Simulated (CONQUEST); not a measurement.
Here is a CONQUEST 1.3 calculation.

Conquest_input

```
IO.Title NbTe2
IO.Coordinates coords.dat
IO.FractionalAtomicCoords T
IO.Iprint 2
IO.Iprint_init 1
General.NumberOfSpecies 3
General.PseudopotentialType hamann
General.DFT_D2 T
AtomMove.TypeOfRun static
AtomMove.FullStress T
Grid.GridCutoff 120
DM.SolutionMethod diagon
Diag.MPMesh F
Diag.kT 0.00183747
minE.SCTolerance 1e-6
SC.MaxIters 100
Spin.SpinPolarised T
Spin.FixSpin F
SC.LinearMixingFactor 0.3
SC.MaxPulay 8
minE.SelfConsistent F
General.LoadRho T
Diag.KspaceLines T
Diag.NumKptLines 12
Diag.NumKpts 10
IO.writeDOS T
%block ChemicalSpeciesLabel
1 127.600 Te_1
2 127.600 Te_2
3 92.910 Nb
%endblock
%block Te_1
Atom.SpinNeUp 8.2500
Atom.SpinNeDn 7.7500
%endblock
%block Te_2
Atom.SpinNeUp 7.7500
Atom.SpinNeDn 8.2500
%endblock
%block Nb
Atom.SpinNeUp 6.5000
Atom.SpinNeDn 6.5000
%endblock
%block Diag.KpointLines
0.000000 0.000000 0.000000
0.500000 0.000000 0.000000
0.500000 0.000000 0.000000
0.500000 0.500000 0.000000
0.500000 0.500000 0.000000
0.000000 0.500000 0.000000
0.000000 0.500000 0.000000
0.000000 0.000000 0.000000
0.000000 0.000000 0.000000
0.000000 0.000000 0.500000
0.000000 0.000000 0.500000
0.500000 0.000000 0.500000
0.500000 0.000000 0.500000
0.500000 0.500000 0.500000
0.500000 0.500000 0.500000
0.000000 0.500000 0.500000
0.000000 0.500000 0.500000
0.000000 0.000000 0.500000
0.000000 0.500000 0.000000
0.000000 0.500000 0.500000
0.500000 0.000000 0.500000
0.500000 0.000000 0.000000
0.500000 0.500000 0.000000
0.500000 0.500000 0.500000
%endblock
```

coords.dat

```
    7.0306581658     0.0000000000     0.0000000000
    0.0000000000    12.1774571547     0.0000000000
    0.0000000000     0.0000000000    13.5082658904
6
  0.0000000000   0.6666666670   0.7456322300 1 T T T
  0.5000000000   0.1666666670   0.7456322300 2 T T T
  0.0000000000   0.3333333330   0.2543677700 1 T T T
  0.5000000000   0.8333333330   0.2543677700 2 T T T
  0.0000000000   0.0000000000   0.0000000000 3 T T T
  0.5000000000   0.5000000000   0.0000000000 3 T T T
```

File Conquest_input (of the self-consistent run):

```
IO.Title NbTe2
IO.Coordinates coords.dat
IO.FractionalAtomicCoords T
IO.Iprint 2
IO.Iprint_init 1
General.NumberOfSpecies 3
General.PseudopotentialType hamann
General.DFT_D2 T
AtomMove.TypeOfRun static
AtomMove.FullStress T
Grid.GridCutoff 120
DM.SolutionMethod diagon
Diag.MPMesh T
Diag.GammaCentred T
Diag.MPMeshX 6
Diag.MPMeshY 4
Diag.MPMeshZ 3
Diag.kT 0.00183747
minE.SCTolerance 1e-6
SC.MaxIters 100
IO.AtomChargeOutput T
Spin.SpinPolarised T
Spin.FixSpin F
SC.LinearMixingFactor 0.3
SC.MaxPulay 8
IO.DumpChargeDensity T
IO.DumpTotPot T
%block ChemicalSpeciesLabel
1 127.600 Te_1
2 127.600 Te_2
3 92.910 Nb
%endblock
%block Te_1
Atom.SpinNeUp 8.2500
Atom.SpinNeDn 7.7500
%endblock
%block Te_2
Atom.SpinNeUp 7.7500
Atom.SpinNeDn 8.2500
%endblock
%block Nb
Atom.SpinNeUp 6.5000
Atom.SpinNeDn 6.5000
%endblock
```

Potentials or basis: PseudoDojo NC PBE, DZ, grid cutoff 120 Ha.

Command:

```bash
$ Conquest   # self-consistent run
$ Conquest   # the run along the path, in the same folder
```

Predict the band gap along the path.

none (metal or under the smearing width).

Predict the net moment.

0.00 μB per cell.

Levels at the corners of the path, in eV from the Fermi level:
Spin up:
```
point  band 42  band 43  band 44  band 45  band 46  band 47  band 48  band 49  band 50  band 51
    Γ    -0.76    -0.54    -0.41    -0.11    -0.10     1.05     1.05     1.19     1.70     3.36
    X    -2.82    -1.97    -1.97     0.58     0.58     1.14     1.15     1.53     1.53     2.25
    S    -2.33    -0.77    -0.77    -0.76    -0.76     1.19     1.19     1.70     1.70     3.36
    Y    -0.98    -0.91    -0.91    -0.55    -0.55     0.94     0.94     1.35     1.35     3.27
    Γ    -0.76    -0.54    -0.41    -0.11    -0.10     1.05     1.05     1.19     1.70     3.36
    Z    -1.14    -0.50    -0.11    -0.10     0.46     0.90     0.91     1.19     1.71     3.28
    U    -2.47    -2.12    -2.12     0.56     0.56     0.56     0.56     1.55     1.55     2.72
    R    -1.32    -1.13    -1.13    -0.50    -0.50     1.19     1.19     1.72     1.72     3.28
    T    -1.69    -0.87    -0.87    -0.35    -0.35     1.45     1.45     1.47     1.47     2.60
    Z    -1.14    -0.50    -0.11    -0.10     0.46     0.90     0.91     1.19     1.71     3.28
    Y    -0.98    -0.91    -0.91    -0.55    -0.55     0.94     0.94     1.35     1.35     3.27
    T    -1.69    -0.87    -0.87    -0.35    -0.35     1.45     1.45     1.47     1.47     2.60
    U    -2.47    -2.12    -2.12     0.56     0.56     0.56     0.56     1.55     1.55     2.72
    X    -2.82    -1.97    -1.97     0.58     0.58     1.14     1.15     1.53     1.53     2.25
    S    -2.33    -0.77    -0.77    -0.76    -0.76     1.19     1.19     1.70     1.70     3.36
    R    -1.32    -1.13    -1.13    -0.50    -0.50     1.19     1.19     1.72     1.72     3.28
```
Spin down:
```tsv
point	band 44	band 45	band 46	band 47	band 48	band 49
Γ	-0.41	-0.11	-0.10	1.05	1.05	1.19
X	-1.97	0.58	0.58	1.14	1.15	1.53
S	-0.77	-0.76	-0.76	1.19	1.19	1.70
Y	-0.91	-0.55	-0.55	0.94	0.94	1.35
Γ	-0.41	-0.11	-0.10	1.05	1.05	1.19
Z	-0.11	-0.10	0.46	0.90	0.91	1.19
U	-2.12	0.56	0.56	0.56	0.56	1.55
R	-1.13	-0.50	-0.50	1.19	1.19	1.72
T	-0.87	-0.35	-0.35	1.45	1.45	1.47
Z	-0.11	-0.10	0.46	0.90	0.91	1.19
Y	-0.91	-0.55	-0.55	0.94	0.94	1.35
T	-0.87	-0.35	-0.35	1.45	1.45	1.47
U	-2.12	0.56	0.56	0.56	0.56	1.55
X	-1.97	0.58	0.58	1.14	1.15	1.53
S	-0.77	-0.76	-0.76	1.19	1.19	1.70
R	-1.13	-0.50	-0.50	1.19	1.19	1.72
```

Caveat: the atomic basis is small; the box holds several primitive cells, so bands are folded and the points are those of the box's own zone; spin-orbit coupling is left out, which moves the levels of the heavy elements; the basis of atomic orbitals isn't converged, which shifts pressures, moduli and gaps.

Time and hardware: the PBE+D2 band structure behind this took 13 s of wall time on one thread of Intel Xeon 6975P-C (Granite Rapids). Command: `Conquest (self-consistent run, then this one in the same folder)`. The host was shared with other jobs.
